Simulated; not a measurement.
**Al$_{3}$GaN$_{4}$: from supercell energies to defect levels (H interstitial)**

Computed with an electronic-structure code, DFT PBE, scalar-relativistic, plane waves, PAW. Run with 420 eV cutoff, 2×2×2 k-mesh, shifted by half a step, Gaussian smearing of 0.01 eV, collinear spin in charge 0 alone.

Host crystal, relaxed:

```yaml
crystal:
  lattice:
    - [5.08300, 0.00000, -0.00018]
    - [0.00000, 3.15106, 0.00000]
    - [-0.00358, 0.00000, 5.45540]
  atoms:
    - { symbol: Al, position: [0.50017, 0.50000, 0.16730] }
    - { symbol: Al, position: [0.00065, 0.50000, 0.83503] }
    - { symbol: Al, position: [0.00094, 0.00000, 0.33148] }
    - { symbol: Ga, position: [0.49941, 0.00000, 0.66622] }
    - { symbol: N, position: [0.11010, 0.00000, 0.66627] }
    - { symbol: N, position: [0.12283, 0.50000, 0.16717] }
    - { symbol: N, position: [0.62584, 0.50000, 0.84123] }
    - { symbol: N, position: [0.62366, 0.00000, 0.32529] }
```

The H interstitial was set at (0.792, 0.500, 0.500) of the host cell, in a supercell of 32 sites (350 Å³), relaxed at fixed cell in each charge q. In charge +1 some atom moved by up to 0.9 Å, so the relaxed defect can differ in kind from the start: near the site, 2 N at 2.03 Å, 1 N at 2.04 Å, 3 Al at 2.11 Å, 1 Al at 2.34 Å, 2 Ga at 2.35 Å, 2 N at 2.43 Å became 2 N at 1.43 Å, 1 Al at 1.72 Å (charge +1). The host's Kohn–Sham gap is 3.37 eV and its static dielectric constant 9.2 (mean). For each charge: the supercell's free energy over the neutral one with q electrons exchanged at the valence band top, F(q) − F(0) + qE_v; the image-charge term; and the term that aligns the potential far from the defect with the host's.

```tsv
q	F(q) − F(0) + qE_v (eV)	image charge (eV)	alignment (eV)
+1	-2.432	0.320	0.016
0	0.000	0.000	0.000
-1	1.264	0.320	-0.123
```

Add the terms and find the levels between neighbouring charges, ε(q/q′) = [A(q′) − A(q)]/(q − q′), with and without the two corrections.

A(q): -2.097 eV for +1, 0.000 eV for 0, 1.460 eV for -1.
```json
{"level": "(+1/0)", "corrected (eV over E_v)": "2.10", "uncorrected (eV)": "2.43"}
{"level": "(0/-1)", "corrected (eV over E_v)": "1.46", "uncorrected (eV)": "1.26"}
```

As a check, a point charge in a simple cubic cell of this volume has q²αe²/(2εL) = 0.314 q² eV (e² = 14.40 eV Å, α = 2.837, L = 7.04 Å); the shape of the real cell and the anisotropy of ε can change it somewhat. The term grows as q², so it pushes donor levels down and acceptor levels up.

Which of these charges is lowest with the Fermi level at the valence band top, at mid-gap and at the conduction band bottom?

The line A(q) + qE_F that lies lowest gives the charge: +1 at E_F = 0.00 eV, +1 at E_F = 1.69 eV, -1 at E_F = 3.37 eV. The level (+1/0) lies above (0/-1), so charge 0 is never the lowest: a negative-U pattern, with a direct (+1/-1) level at 1.78 eV. Charges beyond those computed could lie lower near the band edges.

The neutral defect forms at 2.79 eV with atoms taken from and returned to the elements. What are the formation energies at those three Fermi levels, and what share of sites would hold the defect at 1200 K with E_F at mid-gap, if the host still stood at that temperature?

E_f = E_f(0) + A(q) + qE_F = 0.70, 2.38, 0.88 eV. In the dilute limit the share is exp(−E_f/k_BT) = exp(−2.383/0.1034) = 9.8×10⁻¹¹, leaving out degeneracy and vibrational entropy. This is the H-rich limit; a poorer supply of H, or a competing compound of it, raises E_f. The small cell and the narrow Kohn–Sham gap leave errors of tenths of an eV or more, which change the share by orders of magnitude.

Among the charges computed, the neutral interstitial is never the ground state: hydrogen goes directly from +1 to -1 at 1.78 eV, close to mid-gap. The inverted order of the levels holds with and without the corrections. This is the familiar amphoteric behaviour of hydrogen in nitrides. A proton can bind to a nitrogen lone pair and a hydride is favoured near the cations, so electron pairing and lattice relaxation together probably outweigh the repulsion between the two electrons. Hydrogen would thus tend to counteract either type of doping, as its low formation energies towards both band edges suggest.

The geometry of the +1 state is unusual, however. A proton in a nitride normally forms one short N–H bond, whereas here it bridges two nitrogens at 1.43 Å, far beyond the usual bond length. The relaxation probably kept the mirror symmetry of the starting site and missed a lower, off-centre minimum. Reaching that minimum would raise the +1/-1 level and strengthen the negative-U character, so the pattern is safer than the level's exact position.

Run times: 8 of the runs behind this needed 1.9 to 38 s of wall time each (median 11 s), on 1 to 4 threads of Intel Xeon Platinum 8375C (Ice Lake) or Intel Xeon Platinum 8488C (Sapphire Rapids), where recorded. Of these: PBE single point (32 atoms), 3.3 s on 4 threads; PBE relaxation (3 runs, 33 atoms), 17 to 38 s each on 4 threads. Launch command of the longest: `dft run input.yaml --threads 4 --pin off --max-ram 10240MiB --backend cpu --events-out ev --progress --plain --runs-dir out`. Each time covers all that its run computed. Some machines were shared, and the program was a development build.
